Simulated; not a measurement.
# CdTe (F-43m): notebook

One crystal, CdTe, is run at these levels: PBE; tasks: single point, equation of state, band structure.

Program: an electronic-structure code. These are calculated values, not measurements. Logs are shortened: lines on timing, memory, paths and dates and some standing lists are left out, and cuts for length are marked.

**The experiment to reproduce.**

A printed reference work, data compilation reports, for a bulk crystal of CdTe at 0 K: band gap 1.607 eV.

The results are compared with them further down.

**1. Starting point**

Symmetry: F-43m, No. 216, cubic system. The conventional cell has a = 6.410 Å, b = 6.410 Å, c = 6.410 Å, α = 90.00°, β = 90.00°, γ = 90.00°. Around Te (site symmetry -43m) lie 4 Cd at 2.78 Å. Cd (site symmetry -43m) has 4 Te at 2.78 Å as nearest neighbours.

**2. Single point, PBE, 30.95 Å³/atom (volume scaled by 0.94)**

The input, input.yaml:

```yaml
crystal:
  lattice:
    - [0.0, 3.1395734784, 3.1395734784]
    - [3.1395734784, 0.0, 3.1395734784]
    - [3.1395734784, 3.1395734784, 0.0]
  atoms:
    - { symbol: Te, position: [0.75, 0.75, 0.75] }
    - { symbol: Cd, position: [0.0, 0.0, 0.0] }
hamiltonian:
  xc: pbe
  pseudopotentials: { kind: paw, partial_waves: polarizable }
kpoints:
  mp_grid: { grid: [7, 7, 7] }
scf:
  occupations: { method: fermi_dirac, width: 0.05 }
output:
  forces: true
  stress: true
  eigenvalues: true
```

Potentials or basis: built-in PAW polarizable.

Run with:

```console
$ dft run input.yaml --threads 2 --pin off --max-ram 5120MiB --backend cpu --events-out ev --progress --plain --runs-dir out
```

The program printed:

```text
Warning: RAYON_NUM_THREADS=2 ignored (pool sized by the plan → 2); use --threads N
Engine: dft, aarch64-unknown-linux-gnu
Pseudopotentials: kind: paw
Pseudopotential: Te, paw, valence charge 16, recommended cutoff 420 eV (normal), Te.paw
Pseudopotential: Cd, paw, valence charge 20, recommended cutoff 420 eV (normal), Cd.paw
Functional definition: PBE
  parameter kappa = 0.804
  parameter beta = 0.06672455060314922
  exchange = pbe_x(kappa = kappa, mu = beta*pi^2/3)
  correlation = pbe_c(beta = beta)
Crystal: 2 atoms, lattice volume = 61.893 Å³
Basis set: ecut = 420 eV, 1243 PW (Γ), exchange–correlation on 60×60×60 points (8 copies of the dense FFT grid, shifted against one another)
Bands: 22, of which v1, the nominal top of the filled ones, is band 18 counted from 1 (17 counted from 0)
Symmetry: 24 space group operations
Space group: F-43m (ITA 216), of the structure as read, at distance tolerance 4.0e-5 Å
k-points: 20 of 343 (time reversal used)
Non-local potential: Te, projectors of the file, l = 0: 2, l = 1: 2, l = 2: 2, l = 3: 2
Non-local potential: Cd, projectors of the file, l = 0: 3, l = 1: 2, l = 2: 2, l = 3: 1
PAW form: soft (Blöchl's): semilocal exchange-correlation on the pseudo side does not see the compensation charge
PAW one-centre angular grid: Te, 590 points (default); XC on 64 Gauss nodes
PAW one-centre angular grid: Cd, 590 points (default); XC on 64 Gauss nodes
Initial density: superposition of atomic densities (neutral atoms: chi_scale 0, normalization atom), corrected by the library's trained network
Initial wavefunctions: pseudopotential atomic-orbital guess
Functional: x = pbe(κ = 0.804, μ = 0.2195149727645171), c = pbe(β = 0.06672455060314922)
Partial waves of Cd: polarizable
Partial waves of Te: polarizable
SCF iter   1: F=—  HF=-15235.108181 eV  |F-HF|=—  |Δ(HF+E_count)|=         —  Δρ=1.27e-3  dr2=2.16e-3  ethr=1.77e-3  ⟨swp⟩=6.0  Hψ=2090  notcnv=0
preconditioner: auto → none  [insulator: Δε(μ)=1.051 eV  Ē_g=11.830 eV  σ=0.050 eV  W_gap=1.00  n_scr=14 (ndim 8)  ℏωp=20.0 eV  f_vac=0.160  D(μ)=0.00/eV (n_scr^D=0)  ε∞_Penn≈3.9]
SCF iter   2: F=—  HF=-15235.107717 eV  |F-HF|=—  |Δ(HF+E_count)|=   4.64e-4  Δρ=5.21e-4  dr2=1.67e-4  ethr=6.01e-6  ⟨swp⟩=2.2  Hψ=795  notcnv=0
SCF iter   3: F=—  HF=-15235.107736 eV  |F-HF|=—  |Δ(HF+E_count)|=   1.86e-5  Δρ=1.93e-4  dr2=2.30e-5  ethr=4.65e-7  ⟨swp⟩=2.2  Hψ=783  notcnv=0
SCF iter   4: F=—  HF=-15235.107758 eV  |F-HF|=—  |Δ(HF+E_count)|=   2.21e-5  Δρ=6.38e-5  dr2=2.14e-6  ethr=6.39e-8  ⟨swp⟩=2.0  Hψ=615  notcnv=0
iter 5 did not close the SCF: its close was put off for the readings that it lacked (scf_convergence_deferred on its scf_iter line)
SCF iter   5: F=-15235.107764 eV  HF=-15235.107764 eV  |F-HF|=2.29e-7  |Δ(HF+E_count)|=   6.30e-6  Δρ=1.32e-5  dr2=7.20e-8  ethr=5.95e-9  ⟨swp⟩=2.0  Hψ=620  notcnv=0
SCF iter   6: F=-15235.107765 eV  HF=-15235.107765 eV  |F-HF|=1.22e-9  |Δ(HF+E_count)|=   2.78e-7  Δρ=1.68e-6  dr2=9.92e-10  ethr=2.00e-10  ⟨swp⟩=3.5  Hψ=1732  notcnv=0
SCF 1 converged in 6 iterations: F = -15235.107765 eV  dr2 = 9.92e-10
SCF converged after 6 iterations
Free energy (F): -15235.107765 eV
Harris-Foulkes:  -15235.107765 eV  (|F-HF|=1.22e-9)
Internal energy: -15235.107764 eV  (E = F + TS)
E sigma→0 (E₀):  -15235.107764 eV
Entropy (-TS):   -0.000000 eV (-0.000 meV/atom)
Fermi energy:    9.447987 eV
--- Per-component energies (eV) ---
  E_band       = -749.071059
  E_kinetic    = 687.941553
  E_local      = -5209.555769  (includes V_loc(G=0)·N_el)
  E_nonlocal   = -276.835172
  E_hartree    = 2648.440250
  E_xc         = -302.398755
  E_vxc        = -327.667921  (∫ρ·V_xc dr)
  E_paw        = -8745.540280  (= ΣΔE_a)
  E_vpaw       = -919.835602  (= ΣTr[D̂ρ^β])
  E_aug_tail   = -0.000156  (compensation charges beyond the density's cutoff)
  E_ewald      = -4037.159435
  E_smearing   = -0.000000  (= −TS)
  E_closure    = 0.000000  (closes the sum)
  Σ components = -15235.107765   (vs F -15235.107765, Δ=0.00e0)
--- Forces (eV/Å), atoms counted from 1 ---
  atom   1  Te     0.00000000    -0.00000000     0.00000000
  atom   2  Cd    -0.00000000    -0.00000000     0.00000000
  max |Σ_I F_I| component: 1.18e-16 eV/Å
--- Stress (GPa, compression-positive) ---
        8.085502       0.000000      -0.000000
        0.000000       8.085502       0.000000
        0.000000       0.000000       8.085502
  P = ⅓ Tr σ = 8.0855 GPa (80.855 kbar)
--- Band table (eV; the first three rows and the last of 20) ---
  k-point 0: bands = ["-93.5007", "-54.5649", "-54.5649", "-54.5649", "-27.3707", "-27.3707", "-27.3707", "-27.3586", "-27.3586", "-2.8804", "0.2319", "0.2319", "0.2319", "0.5705", "0.5705", "8.8865", "8.8865", "8.8865", "9.9505", "13.4262", "13.4262", "13.4262"]
  k-point 1: bands = ["-93.5007", "-54.5649", "-54.5649", "-54.5649", "-27.3707", "-27.3706", "-27.3706", "-27.3585", "-27.3585", "-2.7878", "0.2505", "0.2505", "0.2975", "0.5688", "0.5688", "7.3495", "8.6738", "8.6738", "10.8834", "13.5347", "13.7287", "13.7287"]
  k-point 2: bands = ["-93.5007", "-54.5650", "-54.5649", "-54.5649", "-27.3709", "-27.3704", "-27.3704", "-27.3584", "-27.3584", "-2.5779", "0.2877", "0.2877", "0.5371", "0.5708", "0.5708", "5.4544", "8.2718", "8.2718", "10.9925", "14.0849", "14.0849", "14.8488"]
  k-point 19: bands = ["-93.5007", "-54.5650", "-54.5650", "-54.5649", "-27.3709", "-27.3705", "-27.3699", "-27.3585", "-27.3581", "-2.2526", "0.3788", "0.4001", "0.5283", "0.5717", "1.2630", "4.2367", "5.9308", "6.7266", "12.6394", "13.8434", "14.9215", "15.6579"]
```

Wall time 1.6 s (2 threads of Arm Neoverse V1, shared host); peak memory 0.38 GiB.

Results:

```yaml
Free_energy: -15235.1078 eV
Pressure: 8.1 GPa
Band_gap_on_the_k_mesh: 1.06 eV, direct
```

Caveat: odd divisions of the mesh miss points on the zone boundary, where band edges often lie, so the gap on the mesh can be too wide; spin-orbit coupling is left out, which moves the levels of the heavy elements.

**3. Single point, PBE, 31.60 Å³/atom (volume scaled by 0.96)**

input.yaml: that of step 2 with these lines changed.

```diff
@@ -2,5 +2,5 @@
   lattice:
-    - [0.0, 3.1395734784, 3.1395734784]
-    - [3.1395734784, 0.0, 3.1395734784]
-    - [3.1395734784, 3.1395734784, 0.0]
+    - [0.0, 3.1616838793, 3.1616838793]
+    - [3.1616838793, 0.0, 3.1616838793]
+    - [3.1616838793, 3.1616838793, 0.0]
   atoms:
```

Potentials or basis: built-in PAW polarizable.

Run with:

```console
$ dft run input.yaml --threads 2 --pin off --max-ram 5120MiB --backend cpu --events-out ev --progress --plain --runs-dir out
```

Run time: 1.6 s. Hardware: 2 threads of Arm Neoverse V1, shared host; peak memory 0.38 GiB.

It converged, with:

| Property | Result |
| --- | --- |
| Free energy | -15235.1683 eV |
| Pressure | 6.7 GPa |
| Band gap on the k mesh | 1.00 eV, direct |

Caveat: odd divisions of the mesh miss points on the zone boundary, where band edges often lie, so the gap on the mesh can be too wide; spin-orbit coupling is left out, which moves the levels of the heavy elements.

**4. Single point, PBE, 32.26 Å³/atom (volume scaled by 0.98)**

input.yaml: that of step 3 with these lines changed.

```diff
@@ -2,5 +2,5 @@
   lattice:
-    - [0.0, 3.1616838793, 3.1616838793]
-    - [3.1616838793, 0.0, 3.1616838793]
-    - [3.1616838793, 3.1616838793, 0.0]
+    - [0.0, 3.1834892848, 3.1834892848]
+    - [3.1834892848, 0.0, 3.1834892848]
+    - [3.1834892848, 3.1834892848, 0.0]
   atoms:
```

Run with:

```console
$ dft run input.yaml --threads 2 --pin off --max-ram 5120MiB --backend cpu --events-out ev --progress --plain --runs-dir out
```

Run time: 1.6 s. Hardware: 2 threads of Arm Neoverse V1, shared host; peak memory 0.38 GiB.

It converged, with:

```yaml
Free_energy: -15235.2178 eV
Pressure: 5.4 GPa
Band_gap_on_the_k_mesh: 0.93 eV, direct
```

Caveat: odd divisions of the mesh miss points on the zone boundary, where band edges often lie, so the gap on the mesh can be too wide; spin-orbit coupling is left out, which moves the levels of the heavy elements.

**5. Single point, PBE, 32.92 Å³/atom**

input.yaml: that of step 4 with these lines changed.

```diff
@@ -2,5 +2,5 @@
   lattice:
-    - [0.0, 3.1834892848, 3.1834892848]
-    - [3.1834892848, 0.0, 3.1834892848]
-    - [3.1834892848, 3.1834892848, 0.0]
+    - [0.0, 3.205, 3.205]
+    - [3.205, 0.0, 3.205]
+    - [3.205, 3.205, 0.0]
   atoms:
```

Run with:

```console
$ dft run input.yaml --threads 2 --pin off --max-ram 5120MiB --backend cpu --events-out ev --progress --plain --runs-dir out
```

It took 1.7 s on 2 threads of Arm Neoverse V1, shared host; peak memory 0.39 GiB.

It converged, with:

```yaml
Free_energy: -15235.2573 eV
Pressure: 4.2 GPa
Band_gap_on_the_k_mesh: 0.87 eV, direct
```

Caveat: odd divisions of the mesh miss points on the zone boundary, where band edges often lie, so the gap on the mesh can be too wide; spin-orbit coupling is left out, which moves the levels of the heavy elements.

**6. Single point, PBE, 33.58 Å³/atom (volume scaled by 1.02)**

input.yaml: that of step 5 with these lines changed.

```diff
@@ -2,5 +2,5 @@
   lattice:
-    - [0.0, 3.205, 3.205]
-    - [3.205, 0.0, 3.205]
-    - [3.205, 3.205, 0.0]
+    - [0.0, 3.2262257841, 3.2262257841]
+    - [3.2262257841, 0.0, 3.2262257841]
+    - [3.2262257841, 3.2262257841, 0.0]
   atoms:
@@ -19 +19,5 @@
   eigenvalues: true
+  write_density: true
+  write_potential: true
+  elf: true
+  volumetric_format: npy
```

Potentials or basis: built-in PAW polarizable.

Run with:

```console
$ dft run input.yaml --threads 2 --pin off --max-ram 5120MiB --backend cpu --events-out ev --progress --plain --runs-dir out
```

Run time: 2.3 s. Hardware: 2 threads of Arm Neoverse V1, shared host; peak memory 0.4 GiB.

It converged, with:

```
Free energy            : -15235.2878 eV
Pressure               : 3.2 GPa
Band gap on the k mesh : 0.81 eV, direct
```

Caveat: odd divisions of the mesh miss points on the zone boundary, where band edges often lie, so the gap on the mesh can be too wide; spin-orbit coupling is left out, which moves the levels of the heavy elements.

**7. Single point, PBE, 34.24 Å³/atom (volume scaled by 1.04)**

The input, input.yaml:

```yaml
crystal:
  lattice:
    - [0.0, 3.2471758892, 3.2471758892]
    - [3.2471758892, 0.0, 3.2471758892]
    - [3.2471758892, 3.2471758892, 0.0]
  atoms:
    - { symbol: Te, position: [0.75, 0.75, 0.75] }
    - { symbol: Cd, position: [0.0, 0.0, 0.0] }
hamiltonian:
  xc: pbe
  pseudopotentials: { kind: paw, partial_waves: polarizable }
kpoints:
  mp_grid: { grid: [7, 7, 7] }
scf:
  occupations: { method: fermi_dirac, width: 0.05 }
output:
  forces: true
  stress: true
  eigenvalues: true
```

Run with:

```console
$ dft run input.yaml --threads 2 --pin off --max-ram 5120MiB --backend cpu --events-out ev --progress --plain --runs-dir out
```

It took 1.8 s on 2 threads of Arm Neoverse V1, shared host; peak memory 0.39 GiB.

Results (log left out):

| Quantity | Value |
| --- | --- |
| Free energy | -15235.3103 eV |
| Pressure | 2.3 GPa |
| Band gap on the k mesh | 0.75 eV, direct |

Caveat: odd divisions of the mesh miss points on the zone boundary, where band edges often lie, so the gap on the mesh can be too wide; spin-orbit coupling is left out, which moves the levels of the heavy elements.

**8. Single point, PBE, 34.90 Å³/atom (volume scaled by 1.06)**

input.yaml: that of step 7 with these lines changed.

```diff
@@ -2,5 +2,5 @@
   lattice:
-    - [0.0, 3.2471758892, 3.2471758892]
-    - [3.2471758892, 0.0, 3.2471758892]
-    - [3.2471758892, 3.2471758892, 0.0]
+    - [0.0, 3.2678590959, 3.2678590959]
+    - [3.2678590959, 0.0, 3.2678590959]
+    - [3.2678590959, 3.2678590959, 0.0]
   atoms:
```

Run with:

```console
$ dft run input.yaml --threads 2 --pin off --max-ram 5120MiB --backend cpu --events-out ev --progress --plain --runs-dir out
```

Run time: 1.9 s. Hardware: 2 threads of Arm Neoverse V1, shared host; peak memory 0.39 GiB.

It converged, with:

- Free energy: -15235.3257 eV
- Pressure: 1.5 GPa
- Band gap on the k mesh: 0.70 eV, direct

Caveat: odd divisions of the mesh miss points on the zone boundary, where band edges often lie, so the gap on the mesh can be too wide; spin-orbit coupling is left out, which moves the levels of the heavy elements.

**9. Equation of state, PBE**

Potentials or basis: built-in PAW polarizable.

This step only gathers the single runs of the series.

What came out:

* Equilibrium volume: 36.25 Å³/atom (rough: see the caveat)
* Bulk modulus: 35 GPa (rough)

Energy against volume, from the lowest point:
```
volume (Å³/atom)  energy (meV/atom)
          30.947             108.96
          31.605              78.69
          32.263              53.96
          32.922              34.21
          33.580              18.92
          34.239               7.67
          34.897               0.00
```

Caveat: the minimum lies near or beyond the end of the volumes run.

(Part 1 of 2 ends here.)
